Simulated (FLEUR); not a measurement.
# MoPd (P-6m2) in FLEUR: a series of runs

The runs below take MoPd through band structure, equation of state, with LDA.

Program: FLEUR MaX-R8.1 (later development tree). These are calculated values, not measurements. Logs are shortened: lines on timing, memory, paths and dates and some standing lists are left out, and cuts for length are marked.

### Step 1. The structure

The structure is hexagonal, space group P-6m2 (No. 187). The conventional cell has a = 2.794 Å, b = 2.794 Å, c = 4.566 Å, α = 90.00°, β = 90.00°, γ = 120.00°. Around Pd (site symmetry -6m2) lie 6 Pd at 2.79 Å and 6 Mo at 2.80 Å. Mo (site symmetry -6m2) has 6 Mo at 2.79 Å and 6 Pd at 2.80 Å as nearest neighbours.

The cell comes from a database or a generator and needn't be the stable form of this composition.

### Step 2. Band structure, LDA

inp.xml reads:

```xml
<?xml version="1.0" encoding="UTF-8" standalone="no"?>
<fleurInput fleurInputVersion="0.39">
   <comment>
      MoPd                                                                                                
   </comment>
   <calculationSetup>
      <cutoffs Kmax="4.1" Gmax="12.7" GmaxXC="12.7" numbands="0"/>
      <scfLoop itmax="60" minDistance="0.00001" maxIterBroyd="15" imix="Anderson" alpha="0.05" precondParam="0.0" spinf="2.0" sdNocoIR="T"/>
      <coreElectrons ctail="T" frcor="F" kcrel="0" coretail_lmax="0"/>
      <xcFunctional name="vwn" relativisticCorrections="F"/>
      <magnetism jspins="1"/>
      <soc l_soc="F" theta="0.0" phi="0.0" spav="F"/>
      <expertModes spex="0" secvar="F"/>
      <geometryOptimization l_f="F" forcealpha="1.0" forcemix="BFGS" epsdisp="0.00001" epsforce="0.00001"/>
      <ldaU l_linMix="F" mixParam="0.05" spinf="1.0"/>
   </calculationSetup>
   <cell>
      <bzIntegration valenceElectrons="32.0" mode="hist" fermiSmearingEnergy="0.00183747">
         <kPointListSelection listName="default-1"/>
         <!-- k-points included here -->
         <xi:include xmlns:xi="http://www.w3.org/2001/XInclude" href="kpts.xml"> </xi:include>
      </bzIntegration>
      <!-- symmetry operations included here -->
      <xi:include xmlns:xi="http://www.w3.org/2001/XInclude" href="sym.xml"> </xi:include>
      <bulkLattice scale="1.0">
         <bravaisMatrix>
[... 34 lines left out ...]
         <energyParameters s="5" p="5" d="4" f="4"/>
         <lo type="SCLO" l="0" n="4" eDeriv="0"/>
         <lo type="SCLO" l="1" n="4" eDeriv="0"/>
         <lo type="SCLO" l="1" n="4" eDeriv="1"/>
         <lo type="SCLO" l="2" n="4" eDeriv="2"/>
         <lo type="SCLO" l="3" n="4" eDeriv="2"/>
      </species>
   </atomSpecies>
   <atomGroups>
      <atomGroup species="Palladium (Pd)">
         <relPos label="                   1">1.000/3.000 -1.000/3.000 .0000000000</relPos>
         <force calculate="T" relaxXYZ="TTT"/>
      </atomGroup>
      <atomGroup species="Molybdenum (Mo)">
         <relPos label="                   2">-1.000/3.000 1.000/3.000 1.000/2.000</relPos>
         <force calculate="T" relaxXYZ="TTT"/>
      </atomGroup>
   </atomGroups>
   <output dos="F" band="F" slice="F">
      <checks vchk="F" cdinf="F"/>
      <bandDOS minEnergy="-.5*Htr" maxEnergy="0.5*Htr" sigma="0.015" storeEVData="T"/>
      <vacuumDOS vacdos="F" integ="F" star="F" nstars="0" locx1="0.0" locy1="0.0" locx2="0.0" locy2="0.0" nstm="0" tworkf="0.0"/>
      <unfoldingBand unfoldBand="F" supercellX="1" supercellY="1" supercellZ="1"/>
      <plotting iplot="0" polar="F">
         <plot TwoD="T" vec1="  1.0  0.0  0.0" vec2="  0.0  1.0  0.0" vec3="  0.0  0.0  1.0" zero="  0.0  0.0  0.0" file="plot"/>
      </plotting>
      <chargeDensitySlicing numkpt="0" minEigenval="0.0" maxEigenval="0.0" nnne="0" pallst="F"/>
      <specialOutput eonly="F"/>
      <moessbauerParams electricFieldGradient="T" isomerShift="T" coreHyperfine="T" valenceHyperfine="T"/>
      <magneticCircularDichroism mcd="F" energyLo="-10.0" energyUp="0.0"/>
   </output>
  <!-- We include the file relax.xml here to enable relaxations (see documentation) -->
  <xi:include xmlns:xi="http://www.w3.org/2001/XInclude" href="relax.xml"> <xi:fallback/> </xi:include>
</fleurInput>
```

crystal.txt reads:

```
MoPd
&input cartesian=F /
2.7938960766  0.0000000000  0.0000000000
-1.3969480383  2.4195849779  0.0000000000
0.0000000000  0.0000000000  4.5663710000
1.8897261246
1.0 1.0 1.0

2
46 0.3333333333  0.6666666667  0.0000000000
42 0.6666666666  0.3333333334  0.5000000000

&kpt div1=11 div2=11 div3=6 gamma=T /
```

inp.xml (bands) reads:

```
<?xml version="1.0" encoding="UTF-8" standalone="no"?>
<fleurInput fleurInputVersion="0.39">
   <comment>
      MoPd                                                                                                
   </comment>
   <calculationSetup>
      <cutoffs Kmax="4.1" Gmax="12.7" GmaxXC="12.7" numbands="0"/>
      <scfLoop itmax="60" minDistance="0.00001" maxIterBroyd="15" imix="Anderson" alpha="0.05" precondParam="0.0" spinf="2.0" sdNocoIR="T"/>
      <coreElectrons ctail="T" frcor="F" kcrel="0" coretail_lmax="0"/>
      <xcFunctional name="vwn" relativisticCorrections="F"/>
      <magnetism jspins="1"/>
      <soc l_soc="F" theta="0.0" phi="0.0" spav="F"/>
      <expertModes spex="0" secvar="F"/>
      <geometryOptimization l_f="F" forcealpha="1.0" forcemix="BFGS" epsdisp="0.00001" epsforce="0.00001"/>
      <ldaU l_linMix="F" mixParam="0.05" spinf="1.0"/>
   </calculationSetup>
   <cell>
      <bzIntegration valenceElectrons="32.0" mode="hist" fermiSmearingEnergy="0.00183747">
         <kPointListSelection listName="path-1"/>
         <!-- k-points included here -->
         <xi:include xmlns:xi="http://www.w3.org/2001/XInclude" href="kpts.xml"> </xi:include>
      </bzIntegration>
      <!-- symmetry operations included here -->
      <xi:include xmlns:xi="http://www.w3.org/2001/XInclude" href="sym.xml"> </xi:include>
      <bulkLattice scale="1.0">
         <bravaisMatrix>
[... 35 lines left out ...]
         <lo type="SCLO" l="0" n="4" eDeriv="0"/>
         <lo type="SCLO" l="1" n="4" eDeriv="0"/>
         <lo type="SCLO" l="1" n="4" eDeriv="1"/>
         <lo type="SCLO" l="2" n="4" eDeriv="2"/>
         <lo type="SCLO" l="3" n="4" eDeriv="2"/>
      </species>
   </atomSpecies>
   <atomGroups>
      <atomGroup species="Palladium (Pd)">
         <relPos label="                   1">1.000/3.000 -1.000/3.000 .0000000000</relPos>
         <force calculate="T" relaxXYZ="TTT"/>
      </atomGroup>
      <atomGroup species="Molybdenum (Mo)">
         <relPos label="                   2">-1.000/3.000 1.000/3.000 1.000/2.000</relPos>
         <force calculate="T" relaxXYZ="TTT"/>
      </atomGroup>
   </atomGroups>
   <output dos="F" band="T" slice="F">
      <checks vchk="F" cdinf="F"/>
      <bandDOS minEnergy="-.5*Htr" maxEnergy="0.5*Htr" sigma="0.015" storeEVData="T"/>
      <vacuumDOS vacdos="F" integ="F" star="F" nstars="0" locx1="0.0" locy1="0.0" locx2="0.0" locy2="0.0" nstm="0" tworkf="0.0"/>
      <unfoldingBand unfoldBand="F" supercellX="1" supercellY="1" supercellZ="1"/>
      <plotting iplot="0" polar="F">
         <plot TwoD="T" vec1="  1.0  0.0  0.0" vec2="  0.0  1.0  0.0" vec3="  0.0  0.0  1.0" zero="  0.0  0.0  0.0" file="plot"/>
      </plotting>
      <chargeDensitySlicing numkpt="0" minEigenval="0.0" maxEigenval="0.0" nnne="0" pallst="F"/>
      <specialOutput eonly="F"/>
      <moessbauerParams electricFieldGradient="T" isomerShift="T" coreHyperfine="T" valenceHyperfine="T"/>
      <magneticCircularDichroism mcd="F" energyLo="-10.0" energyUp="0.0"/>
   </output>
  <!-- We include the file relax.xml here to enable relaxations (see documentation) -->
  <xi:include xmlns:xi="http://www.w3.org/2001/XInclude" href="relax.xml"> <xi:fallback/> </xi:include>
</fleurInput>
```

Potentials or basis: all-electron, FLAPW.

Run with:

```bash
$ inpgen -f crystal.txt -profile fastHighL
$ # inp.xml edited to the form shown
$ fleur_MPI
$ fleur_MPI   # second run, on inp.xml (bands)
```

Log:

```text
Welcome to FLEUR        (www.flapw.de)
      MaX-Release 8.1          (www.max-centre.eu)

 ========== k-point set info ==========
 Selected k-point list: default-1
 k-point list type: mesh
 11 x 11 x 6
 Number of k points: 64

 ------------Calculation Setup---------------------------
 Number of MPI-tasks      :            1
 Number of PE/node        :            1
 Number of OMP-threads    :            1
 Most efficient MPI parallelization for:
           1           2           4           8          16          32          64
 Additional eigenvalue parallelization possible
 Number of basis functions:          326
 Approximate size of matrices (H+S) per k-point:         0.003 GB
 --------------------------------------------------------
 Iteration:     1   Distance:      16.93061803 me/bohr^3
 Iteration:     2   Distance:      14.78119435 me/bohr^3
 Iteration:     3   Distance:       6.62938566 me/bohr^3
 Iteration:     4   Distance:       4.48147091 me/bohr^3
 Iteration:     5   Distance:       3.66841188 me/bohr^3
 Iteration:     6   Distance:       0.99886908 me/bohr^3
 Iteration:     7   Distance:       0.81563241 me/bohr^3
 Iteration:     8   Distance:       0.20194622 me/bohr^3
 Iteration:     9   Distance:       0.20111494 me/bohr^3
 Iteration:    10   Distance:       0.03595497 me/bohr^3
 Iteration:    11   Distance:       0.04176895 me/bohr^3
 Iteration:    12   Distance:       0.00433131 me/bohr^3
 Iteration:    13   Distance:       0.00320246 me/bohr^3
 Iteration:    14   Distance:       0.00056486 me/bohr^3
 Iteration:    15   Distance:       0.00101367 me/bohr^3
 Iteration:    16   Distance:       0.00066843 me/bohr^3
 Iteration:    17   Distance:       0.00030120 me/bohr^3
 Iteration:    18   Distance:       0.00008702 me/bohr^3
 Iteration:    19   Distance:       0.00002044 me/bohr^3
 Iteration:    20   Distance:       0.00001269 me/bohr^3
 Iteration:    21   Distance:       0.00000603 me/bohr^3

 ********************************************************************
 Run finished successfully
 Stop message:
   all done
 ********************************************************************
```

Wall time 75 s (1 thread of Arm Neoverse V2, shared host); peak memory 0.07 GiB.

Results:

```yaml
Free_energy: -247291.8489 eV
Band_gap_along_the_path: none (metal or under the smearing width)
Valence_electrons_inside_the_program's_atomic_spheres: Pd 16.80; Mo 12.04 (radii Pd 2.45, Mo 2.45 bohr)
```

Levels at the corners of the path, in eV from the Fermi level:
```
point  band 12  band 13  band 14  band 15  band 16  band 17  band 18  band 19  band 20  band 21
    Γ    -3.19    -2.47    -2.21    -2.21    -0.59    -0.59     0.72     2.21     2.21     8.61
    M    -3.09    -2.25    -2.01    -1.10    -0.71     2.10     2.98     4.09     6.22     9.56
    K    -3.61    -3.61    -1.75    -0.68     0.30     0.97     1.20     6.16     6.30     6.82
    Γ    -3.19    -2.47    -2.21    -2.21    -0.59    -0.59     0.72     2.21     2.21     8.61
    A    -3.29    -3.29    -2.43    -2.43    -1.85    -0.06    -0.06     2.16     2.16    12.81
    L    -3.67    -2.51    -0.73    -0.68     0.85     1.31     2.28     3.56     4.10     8.28
    H    -3.83    -3.37    -1.41    -1.08    -0.56     0.21     2.07     6.22     8.79     8.81
    A    -3.29    -3.29    -2.43    -2.43    -1.85    -0.06    -0.06     2.16     2.16    12.81
    L    -3.67    -2.51    -0.73    -0.68     0.85     1.31     2.28     3.56     4.10     8.28
    M    -3.09    -2.25    -2.01    -1.10    -0.71     2.10     2.98     4.09     6.22     9.56
    K    -3.61    -3.61    -1.75    -0.68     0.30     0.97     1.20     6.16     6.30     6.82
    H    -3.83    -3.37    -1.41    -1.08    -0.56     0.21     2.07     6.22     8.79     8.81
```

Core levels (eV from the Fermi level):
```
atom                                                                                                                             levels
1 Pd  1s1/2 -24121.8, 2s1/2 -3521.7, 2p1/2 -3268.6, 2p3/2 -3109.5, 3s1/2 -634.2, 3p1/2 -534.2, 3p3/2 -506.4, 3d3/2 -328.7, 3d5/2 -323.1
2 Mo  1s1/2 -19782.3, 2s1/2 -2791.4, 2p1/2 -2569.5, 2p3/2 -2463.1, 3s1/2 -471.8, 3p1/2 -387.3, 3p3/2 -369.8, 3d3/2 -219.9, 3d5/2 -216.5
```

### Step 3. Equation of state, LDA, 14.51 Å³/atom (volume scaled by 0.94)

Changes to inp.xml since step 2:

```diff
@@ -6,3 +6,3 @@
    <calculationSetup>
-      <cutoffs Kmax="4.1" Gmax="12.7" GmaxXC="12.7" numbands="0"/>
+      <cutoffs Kmax="4.14" Gmax="12.8" GmaxXC="12.8" numbands="0"/>
       <scfLoop itmax="60" minDistance="0.00001" maxIterBroyd="15" imix="Anderson" alpha="0.05" precondParam="0.0" spinf="2.0" sdNocoIR="T"/>
@@ -24,3 +24,3 @@
       <xi:include xmlns:xi="http://www.w3.org/2001/XInclude" href="sym.xml"> </xi:include>
-      <bulkLattice scale="1.0">
+      <bulkLattice scale="0.9795861087">
          <bravaisMatrix>
@@ -34,3 +34,3 @@
       <species name="Palladium (Pd)" element="Pd" atomicNumber="46">
-         <mtSphere radius="2.45" gridPoints="811" logIncrement="0.016"/>
+         <mtSphere radius="2.37" gridPoints="811" logIncrement="0.016"/>
          <atomicCutoffs lmax="10" lnonsphr="10"/>
@@ -51,3 +51,3 @@
       <species name="Molybdenum (Mo)" element="Mo" atomicNumber="42">
-         <mtSphere radius="2.45" gridPoints="811" logIncrement="0.016"/>
+         <mtSphere radius="2.37" gridPoints="811" logIncrement="0.016"/>
          <atomicCutoffs lmax="10" lnonsphr="10"/>
```

Potentials or basis: all-electron, FLAPW.

Run with:

```bash
$ inpgen -f crystal.txt -profile fastHighL
$ # inp.xml edited to the form shown
$ fleur_MPI
```

Wall time 61 s (1 thread of Arm Neoverse V2, shared host); peak memory 0.08 GiB.

It converged, with:

| Property | Result |
| --- | --- |
| Free energy | -247291.9480 eV |
| Band gap on the k mesh | none (metal or under the smearing width) |
| Valence electrons inside the program's atomic spheres | Pd 16.63; Mo 11.88 (radii Pd 2.37, Mo 2.37 bohr) |

### Step 4. Equation of state, LDA, 14.82 Å³/atom (volume scaled by 0.96)

Changes to inp.xml since step 3:

```diff
@@ -24,3 +24,3 @@
       <xi:include xmlns:xi="http://www.w3.org/2001/XInclude" href="sym.xml"> </xi:include>
-      <bulkLattice scale="0.9795861087">
+      <bulkLattice scale="0.9864848297">
          <bravaisMatrix>
```

Run with:

```bash
$ inpgen -f crystal.txt -profile fastHighL
$ # inp.xml edited to the form shown
$ fleur_MPI
```

Wall time 63 s (1 thread of Arm Neoverse V2, shared host); peak memory 0.09 GiB.

Results (log left out):

```yaml
Free_energy: -247291.9318 eV
Band_gap_on_the_k_mesh: none (metal or under the smearing width)
Valence_electrons_inside_the_program's_atomic_spheres: Pd 16.59; Mo 11.84 (radii Pd 2.37, Mo 2.37 bohr)
```

### Step 5. Equation of state, LDA, 15.43 Å³/atom

Changes to inp.xml since step 4:

```diff
@@ -24,3 +24,3 @@
       <xi:include xmlns:xi="http://www.w3.org/2001/XInclude" href="sym.xml"> </xi:include>
-      <bulkLattice scale="0.9864848297">
+      <bulkLattice scale="1.0000000000">
          <bravaisMatrix>
```

Run with:

```bash
$ inpgen -f crystal.txt -profile fastHighL
$ # inp.xml edited to the form shown
$ fleur_MPI
```

Wall time 71 s (1 thread of Arm Neoverse V2, shared host); peak memory 0.09 GiB.

Results (log left out):

```yaml
Free_energy: -247291.8441 eV
Band_gap_on_the_k_mesh: none (metal or under the smearing width)
Valence_electrons_inside_the_program's_atomic_spheres: Pd 16.54; Mo 11.77 (radii Pd 2.37, Mo 2.37 bohr)
```

### Step 6. Equation of state, LDA, 16.05 Å³/atom (volume scaled by 1.04)

Changes to inp.xml since step 5:

```diff
@@ -24,3 +24,3 @@
       <xi:include xmlns:xi="http://www.w3.org/2001/XInclude" href="sym.xml"> </xi:include>
-      <bulkLattice scale="1.0000000000">
+      <bulkLattice scale="1.0131594038">
          <bravaisMatrix>
```

Potentials or basis: all-electron, FLAPW.

Run with:

```bash
$ inpgen -f crystal.txt -profile fastHighL
$ # inp.xml edited to the form shown
$ fleur_MPI
```

Wall time 73 s (1 thread of Arm Neoverse V2, shared host); peak memory 0.09 GiB.

The run converged. Its results:

```yaml
Free_energy: -247291.6965 eV
Band_gap_on_the_k_mesh: none (metal or under the smearing width)
Valence_electrons_inside_the_program's_atomic_spheres: Pd 16.49; Mo 11.71 (radii Pd 2.37, Mo 2.37 bohr)
```

### Step 7. Equation of state, LDA, 16.36 Å³/atom (volume scaled by 1.06)

Changes to inp.xml since step 6:

```diff
@@ -24,3 +24,3 @@
       <xi:include xmlns:xi="http://www.w3.org/2001/XInclude" href="sym.xml"> </xi:include>
-      <bulkLattice scale="1.0131594038">
+      <bulkLattice scale="1.0196128224">
          <bravaisMatrix>
```

Run with:

```bash
$ inpgen -f crystal.txt -profile fastHighL
$ # inp.xml edited to the form shown
$ fleur_MPI
```

Wall time 74 s (1 thread of Arm Neoverse V2, shared host); peak memory 0.09 GiB.

Results (log left out):

```yaml
Free_energy: -247291.6045 eV
Band_gap_on_the_k_mesh: none (metal or under the smearing width)
Valence_electrons_inside_the_program's_atomic_spheres: Pd 16.47; Mo 11.68 (radii Pd 2.37, Mo 2.37 bohr)
```

### Step 8. Equation of state, LDA

No new run: the results of the series are fitted here.

Results:

```yaml
Equilibrium_volume: "14.43 Å³/atom (rough: see the caveat)"
Bulk_modulus_at_fixed_shape_and_positions: 272 GPa (rough)
```

Energy against volume, from the lowest point:
```csv
volume (Å³/atom),energy (meV/atom)
14.508,0.00
14.817,8.08
15.434,51.93
16.052,125.71
16.361,171.71
```

Caveat: the minimum lies near or beyond the end of the volumes run; the cell was scaled at fixed shape and fractional positions, which overstates the stiffness of a crystal with free parameters, most of all of layers and chains.
